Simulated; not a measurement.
TaF3:

```
Ta F
1.0
     3.90120    0.00000    0.00000
     0.00000    3.90120    0.00000
     0.00000    0.00000    3.90120
Ta F
1 3
Direct
  0.00000 0.00000 0.00000
  0.00000 0.00000 0.50000
  0.00000 0.50000 0.00000
  0.50000 0.00000 0.00000
```

- Program: an electronic-structure code
- Task: relaxation of cell and atoms
- Functional: PBE
- Dispersion: D4
- Potentials or basis: built-in PAW
- Cutoff: 420 eV (not typed: the program's choice for these potentials)
- k mesh: 7 × 7 × 7
- Occupations: fermi-dirac, width 0.05 eV
- Spin: no spin polarisation

At the start: volume 14.84 Å³/atom.

Question: Where does the relaxation end?

Answer: It ends after 10 steps and the volume is 17.42 Å³/atom (+17.4 %); space group Pm-3m (No. 221, to 0.05 Å).

The path:
| step | energy change (eV) | largest force (eV/Å) | volume (Å³) |
| --- | --- | --- | --- |
| 1 | 0.0000 | 0.0000 | 59.37 |
| 2 | -0.5923 | 0.0000 | 67.44 |
| 3 | -0.5960 | 0.0000 | 68.29 |
| 4 | -0.5956 | 0.0000 | 68.44 |
| 5 | -0.6754 | 0.0000 | 68.44 |
| 6 | -0.6793 | 0.0000 | 69.45 |
| 7 | -0.6787 | 0.0000 | 69.66 |
| 8 | -0.6833 | 0.0000 | 69.66 |
| 9 | -0.6832 | 0.0000 | 69.69 |
| 10 | -0.6833 | 0.0000 | 69.69 |

Final structure:
```
Ta F
1.0
     4.11521    0.00000    0.00000
     0.00000    4.11521    0.00000
     0.00000    0.00000    4.11521
Ta F
1 3
Direct
  0.00000 0.00000 0.00000
  0.00000 0.00000 0.50000
  0.00000 0.50000 0.00000
  0.50000 0.00000 0.00000
```

Caveat: the volume moved by over 15 %; the plane-wave basis is chosen anew once the cell has moved, so the energies of steps on either side of that aren't comparable; the pressure holds a Pulay correction of +0.5 GPa for the finite cutoff; pairwise dispersion overbinds metals, which lowers pressure and volume.

A run of the PBE+D4 cell relaxation behind this (4 atoms in its input) took 14 s on 2 threads of Arm Neoverse V1, with a peak memory of 0.33 GiB. The command was `dft run input.yaml --threads 2 --pin off --max-ram 5632MiB --backend cpu --events-out ev --progress --plain --runs-dir out`. The host was shared with other jobs. The program was a development build.
